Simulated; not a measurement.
**LuHg under changes of volume**

One of the cells (23.464 Å³/atom); the others are scaled copies at fixed shape and fractional positions:

```
Hg Lu
1.0
     3.60700    0.00000    0.00000
     0.00000    3.60700    0.00000
     0.00000    0.00000    3.60700
Hg Lu
1 1
Direct
  0.00000 0.00000 0.00000
  0.50000 0.50000 0.50000
```

| Quantity | Value |
| --- | --- |
| Program | unnamed code |
| Functional | PBE |
| Potentials or basis | all-electron LAPW, scalar-relativistic |
| Cutoff | 230 eV (chosen from the basis error) |
| Basis error allowed | 0.0005 eV/atom |
| k mesh | 7 × 7 × 7 |
| Occupations | fermi-dirac, width 0.05 eV |
| Spin | no spin polarisation |

| volume (Å³/atom) | energy over the lowest point (meV/atom) | pressure (GPa) |
| --- | --- | --- |
| 22.056 | 57.89 | 8.8 |
| 22.526 | 35.28 | 6.7 |
| 22.995 | ? | ? |
| 23.464 | 7.72 | 2.9 |
| 23.934 | 1.64 | 1.3 |
| 24.403 | 0.00 | -0.1 |
| 24.872 | 2.35 | -1.4 |

What does the run at 22.995 Å³/atom give?

Energy over the lowest point 18.74 meV/atom; pressure 4.7 GPa.

Worked out: A Birch-Murnaghan fit of order 3 (a polynomial in V^(-2/3)) to the other rows has its minimum at 24.35 Å³/atom with B0 = V·E''(V) = 72 GPa and B' = 4.3. It gives 18.77 meV/atom at 22.995 Å³/atom, against the run's 18.74, and -dE/dV = 4.7 GPa, against 4.7.

Energies are extrapolated to zero smearing.

Cost: 7 timed runs behind this (PBE single point; inputs of 2 atoms) took 10 to 12 s of wall time each (median 11 s), on one thread of Arm Neoverse V2. Launch command: `dft run input.yaml --threads 1 --pin off --max-ram 3072MiB --backend cpu --events-out ev --progress --plain --runs-dir out`. The hosts were shared, so the times are rough. The program was a development build.
